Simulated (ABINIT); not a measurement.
# NdAl (Pm-3m) in ABINIT: reference runs

Aim: a first look at NdAl with PBE, on the cell as given.

Everything below comes from runs of ABINIT 10.8.3 (patched build). Logs are shortened: lines on timing, memory, paths and dates and some standing lists are left out, and cuts for length are marked. The log counts tension as positive stress, the text compression.

## 1. The structure

Symmetry: Pm-3m, No. 221, cubic system. Conventional cell: a = 3.730 Å, b = 3.730 Å, c = 3.730 Å, α = 90.00°, β = 90.00°, γ = 90.00°. Nd (site symmetry m-3m) has 8 Al at 3.23 Å as nearest neighbours. Al (site symmetry m-3m) is surrounded by 8 Nd at 3.23 Å.

## 2. Single point, PBE, collinear spin, ferromagnetic start

Input file run.abi:

```
# Pseudopotentials
pp_dirpath "./"
pseudos "Nd.GGA_PBE-JTH.xml, Al.GGA_PBE-JTH.xml"

# Structure
structure "poscar:POSCAR"
natom 2

# Plane-wave basis
ecut 544.227725 eV
pawecutdg 40.0

# k points
kptopt 1
ngkpt 7 7 7
nshiftk 1
shiftk 0.0 0.0 0.0

# Exchange and correlation
ixc 11

# Bands and occupations
nband 17
occopt 3
tsmear 0.05 eV

# Spin
nsppol 2
spinat
     0.0000000000     0.0000000000     3.0000000000
     0.0000000000     0.0000000000     0.0000000000

# SCF cycle
nstep 100
tolvrs 1.0e-9

# Output
iomode 3
prtwf 0
prtden 0
prteig 0
prtebands 0
enunit 1
```

Input file POSCAR:

```
NdAl
1.0
    3.7300000000      0.0000000000      0.0000000000
    0.0000000000      3.7300000000      0.0000000000
    0.0000000000      0.0000000000      3.7300000000
Nd Al
1 1
Direct
    0.5000000000      0.5000000000      0.5000000000  Nd
    0.0000000000      0.0000000000      0.0000000000  Al
```

Potentials or basis: JTH PAW PBE v2.0.

Command:

```bash
abinit run.abi > log 2>&1
```

run.abo:

```text
.Version 10.8.3 of ABINIT
 Symmetries : space group Pm -3 m (#221); Bravais cP (primitive cubic)
================================================================================
 Values of the parameters that define the memory need of the present run
     intxc =       0    ionmov =       0      iscf =      17    lmnmax =      32
     lnmax =       8     mgfft =      30  mpssoang =       4    mqgrid =    3001
     natom =       2  nloc_mem =       2    nspden =       2   nspinor =       1
    nsppol =       2      nsym =      48    n1xccc =       1    ntypat =       2
    occopt =       3   xclevel =       2
       mpw =        1508          nfft =       27000          nkpt =          20
 PAW method is used; the additional fine FFT grid is defined by:
   mgfftf=        45    nfftf =     91125
================================================================================
================================================================================

--------------------------------------------------------------------------------
------------- Echo of variables that govern the present computation ------------
--------------------------------------------------------------------------------
 -outvars: echo values of preprocessed input variables --------
            acell      1.0000000000E+00  1.0000000000E+00  1.0000000000E+00 Bohr
              amu      1.44240000E+02  2.69815390E+01
             ecut      2.00000000E+01 Hartree
           enunit           1
              ixc          11
         kptrlatt        7    0    0      0    7    0      0    0    7
          kptrlen      4.93407491E+01
            natom           2
            nband          17
            ngfft          30      30      30
          ngfftdg          45      45      45
             nkpt          20
           nspden           2
           nsppol           2
            nstep         100
             nsym          48
           ntypat           2
           occopt           3
        pawecutdg      4.00000000E+01 Hartree
         pawxcdev           0
           prtden           0
        prtebands           0
           prteig           0
            prtwf           0
            rprim      7.0486784496E+00  0.0000000000E+00  0.0000000000E+00
                       0.0000000000E+00  7.0486784496E+00  0.0000000000E+00
                       0.0000000000E+00  0.0000000000E+00  7.0486784496E+00
          spgroup         221
           spinat      0.0000000000E+00  0.0000000000E+00  3.0000000000E+00
                       0.0000000000E+00  0.0000000000E+00  0.0000000000E+00
           tolvrs      1.00000000E-09
           tsmear      1.83746611E-03 Hartree
            typat      1  2
           useylm           1
           xangst      1.8650000000E+00  1.8650000000E+00  1.8650000000E+00
                       0.0000000000E+00  0.0000000000E+00  0.0000000000E+00
            xcart      3.5243392248E+00  3.5243392248E+00  3.5243392248E+00
[... 163 lines left out ...]
    1      1.86500000000000     1.86500000000000     1.86500000000000
    2      0.00000000000000     0.00000000000000     0.00000000000000

 cartesian forces (hartree/bohr) at end:
    1     -0.00000000000000    -0.00000000000000    -0.00000000000000
    2     -0.00000000000000    -0.00000000000000    -0.00000000000000
 frms,max,avg= 0.0000000E+00 0.0000000E+00   0.000E+00  0.000E+00  0.000E+00 h/b

 cartesian forces (eV/Angstrom) at end:
    1     -0.00000000000000    -0.00000000000000    -0.00000000000000
    2     -0.00000000000000    -0.00000000000000    -0.00000000000000
 frms,max,avg= 0.0000000E+00 0.0000000E+00   0.000E+00  0.000E+00  0.000E+00 e/A
 length scales=  1.000000000000  1.000000000000  1.000000000000 bohr
              =  0.529177210544  0.529177210544  0.529177210544 angstroms
 Fermi (or HOMO) energy (eV) =   5.22200   Average Vxc (eV)=  -9.77524
 Eigenvalues (   eV  ) for nkpt=  20  k points, SPIN UP:
 kpt#   1, nband= 17, wtk=  0.00292, kpt=  0.0000  0.0000  0.0000 (reduced coord)
 -31.99470  -12.99614  -12.99614  -12.99614   -1.64827    4.52221    4.52221    4.94964
   5.08504    5.08504    5.08504    5.84723    5.84723    5.84723    8.98083    8.98083
   8.98083
 prteigrs : prtvol=0 or 1, do not print more k-points.

 Eigenvalues (   eV  ) for nkpt=  20  k points, SPIN DOWN:
 kpt#   1, nband= 17, wtk=  0.00292, kpt=  0.0000  0.0000  0.0000 (reduced coord)
 -30.44620  -11.77583  -11.77583  -11.77583   -1.38883    5.20805    5.20805    7.21751
   7.21751    7.21751    7.35309    7.35309    7.35309    8.03596    9.66955    9.66955
   9.66955
 prteigrs : prtvol=0 or 1, do not print more k-points.

--- !EnergyTerms
iteration_state     : {dtset: 1, }
comment             : Components of total free energy in Hartree
kinetic             :  1.20797059441221E+01
hartree             :  1.37690190991383E+01
xc                  : -7.09585621972638E+00
Ewald energy        : -4.60376089938819E+01
psp_core            :  2.97697337307018E+00
local_psp           : -3.41523126929484E+01
PAW spherical_terms : -1.40220171842767E+00
internal            : -5.98622812086537E+01
'-kT*entropy'       : -2.79743258863907E-03
total_energy        : -5.98650786412423E+01
total_energy_eV     : -1.62901177755287E+03
...

--- !EnergyTermsDC
iteration_state     : {dtset: 1, }
comment             : '"Double-counting" decomposition of free energy'
band_energy         : -3.87117432806656E+00
Ewald energy        : -4.60376089938819E+01
psp_core            :  2.97697337307018E+00
xc_dc               : -1.19259101083821E+01
PAW spherical_terms : -1.00456132838561E+00
internal            : -5.98622813856459E+01
'-kT*entropy'       : -2.79743258863907E-03
total_energy_dc     : -5.98650788182346E+01
total_energy_dc_eV  : -1.62901178236908E+03
...

--- !EnergyTermsWithPAWCore
iteration_state     : {dtset: 1, }
comment             : 'Components of total free energy, including PAW core contributions'
Total energy        : -9.86705341896807E+03
Total energy DC     : -9.86705341914506E+03
Total energy (eV)   : -2.68496201693268E+05
Total energy DC (eV): -2.68496201698084E+05
...

 Cartesian components of stress tensor (hartree/bohr^3)
  sigma(1 1)=  1.74162742E-05  sigma(3 2)=  0.00000000E+00
  sigma(2 2)=  1.74162742E-05  sigma(3 1)=  0.00000000E+00
  sigma(3 3)=  1.74162742E-05  sigma(2 1)=  0.00000000E+00

-Cartesian components of stress tensor (GPa)         [Pressure= -5.1240E-01 GPa]
- sigma(1 1)=  5.12404479E-01  sigma(3 2)=  0.00000000E+00
- sigma(2 2)=  5.12404479E-01  sigma(3 1)=  0.00000000E+00
- sigma(3 3)=  5.12404479E-01  sigma(2 1)=  0.00000000E+00

== END DATASET(S) ==============================================================
================================================================================

 -outvars: echo values of variables after computation  --------
            acell      1.0000000000E+00  1.0000000000E+00  1.0000000000E+00 Bohr
           etotal     -5.9865078818E+01
            fcart     -0.0000000000E+00 -0.0000000000E+00 -0.0000000000E+00
                      -0.0000000000E+00 -0.0000000000E+00 -0.0000000000E+00
            rprim      7.0486784496E+00  0.0000000000E+00  0.0000000000E+00
                       0.0000000000E+00  7.0486784496E+00  0.0000000000E+00
                       0.0000000000E+00  0.0000000000E+00  7.0486784496E+00
           strten      1.7416274245E-05  1.7416274245E-05  1.7416274245E-05
                       0.0000000000E+00  0.0000000000E+00  0.0000000000E+00
           xangst      1.8650000000E+00  1.8650000000E+00  1.8650000000E+00
                       0.0000000000E+00  0.0000000000E+00  0.0000000000E+00
             xred      5.0000000000E-01  5.0000000000E-01  5.0000000000E-01
                       0.0000000000E+00  0.0000000000E+00  0.0000000000E+00
 Calculation completed.
```

Wall time 87 s (1 thread of Arm Neoverse V1, shared host); peak memory 0.17 GiB.

What came out:

- Free energy: -1629.0118 eV
- Pressure: -0.5 GPa
- Band gap on the k mesh: none (metal or under the smearing width)
- Net moment: 3.74 μB per cell
- Site moments: Nd +3.34; Al +0.01 μB
- Valence electrons inside the program's atomic spheres: Nd 11.28; Al 0.73

Levels at points of the mesh, in eV from the Fermi level:
Spin up:
```csv
k point,band 9,band 10,band 11,band 12,band 13,band 14
"(0.00, 0.00, 0.00)",-0.14,-0.14,-0.14,0.63,0.63,0.63
```
Spin down:
| k point | band 4 | band 5 | band 6 | band 7 | band 8 | band 9 | band 10 | band 11 |
| --- | --- | --- | --- | --- | --- | --- | --- | --- |
| (0.00, 0.00, 0.00) | -17.00 | -6.61 | -0.01 | -0.01 | 2.00 | 2.00 | 2.00 | 2.13 |

Caveat: the magnetic or orbital state may not be the lowest; spin-orbit coupling is left out, which moves the levels of the heavy elements; without U or exact exchange the f levels are misplaced, which can close gaps and shift moments and volumes.
